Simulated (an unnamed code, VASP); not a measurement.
## InSe2: VASP beside the unnamed code

The input INCAR:

```
SYSTEM = InSe2
PREC = Accurate
ENCUT = 520
EDIFF = 1E-7
ISMEAR = 0
SIGMA = 0.15
LREAL = .False.
LASPH = .True.
NELM = 100
ALGO = Normal
ISIF = 2
LWAVE = .False.
LCHARG = .True.
GGA = PS
LELF = .True.
LVHAR = .True.
NBANDS = 34
```

KPOINTS

```
Automatic mesh
0
Gamma
  12 12 6
  0 0 0
```

Contents of POSCAR:

```
InSe2
1.0
    3.8327851473      0.0000000000      0.0000000000
    0.0000000000      3.8327851473      0.0000000000
    0.0000000000      0.0000000000      9.3405131992
In Se
2 4
Direct
    0.0009460537      0.5000000000      0.7051148767
    0.4990539463      0.0000000000      0.2948851233
    0.0002776954      0.5000000000      0.3669879178
    0.4997223046      0.0000000000      0.6330120822
    0.0326133595      0.0000000000      0.0000000000
    0.4673866405      0.5000000000      0.0000000000
```

Input for the unnamed code:

```yaml
crystal:
  lattice:
    - [3.8327851473, 0.0, 0.0]
    - [0.0, 3.8327851473, 0.0]
    - [0.0, 0.0, 9.3405131992]
  atoms:
    - { symbol: In, position: [0.0009460537, 0.5, 0.7051148767] }
    - { symbol: In, position: [0.4990539463, 0.0, 0.2948851233] }
    - { symbol: Se, position: [0.0002776954, 0.5, 0.3669879178] }
    - { symbol: Se, position: [0.4997223046, 0.0, 0.6330120822] }
    - { symbol: Se, position: [0.0326133595, 0.0, 0.0] }
    - { symbol: Se, position: [0.4673866405, 0.5, 0.0] }
basis:
  ecutwfc: 420
kpoints:
  mp_grid: { grid: [12, 12, 6] }
hamiltonian:
  xc: pbesol
scf:
  occupations: { method: gaussian, width: 0.15 }
output:
  forces: true
  stress: true
  eigenvalues: true
```

Change from the starting cell: mode 17 (192.5 1/cm) frozen in, largest displacement +0.125 Å.

Alike in both runs: task single point; functional PBEsol; k mesh 12 × 12 × 6; occupations gaussian, width 0.15 eV; no spin polarisation.

|  | VASP | unnamed code |
| --- | --- | --- |
| version | VASP 6.6.1 | unnamed code |
| potentials or method | VASP PAW PBE potentials, release 64 (In_d, Se) | scalar-relativistic, plane waves, PAW |
| plane-wave cutoff (eV) | 520 | 420 |
| valence electrons in the cell | 50 | 90 |

The unnamed code gave:

* gap on the k mesh at the Fermi level (eV): none
* pressure (GPa): 0.8
* largest component of the traceless stress (GPa): 0.59
* rms of the force components (eV/Å): 0.378

Q: What did VASP give for the same quantities?

A: gap on the k mesh at the Fermi level (eV): none; pressure (GPa): 0.9; largest component of the traceless stress (GPa): 0.62; rms of the force components (eV/Å): 0.384.

Atom by atom the forces differ by 0.006 eV/Å (rms over components). A gap of «none» marks a metal or a gap that the smearing closes. The functional is the same, so the differences come from potentials, cutoffs and numerics. The two sets of potentials don't hold the same shells in valence.

Caveats: the PAW data sets were made with another functional, which shifts forces and pressure a little (VASP).

Time and hardware:

- unnamed code: 28 s of wall time on 2 threads of an Intel Xeon 6975P-C (Granite Rapids), started by `dft run input.yaml --threads 2 --pin off --max-ram 5120MiB --backend cpu --events-out ev --progress --plain --runs-dir out`.

Each time is that of a single run on a host shared with other jobs, which can slow it. A run may also have computed things that aren't shown. The unnamed code was a development build.
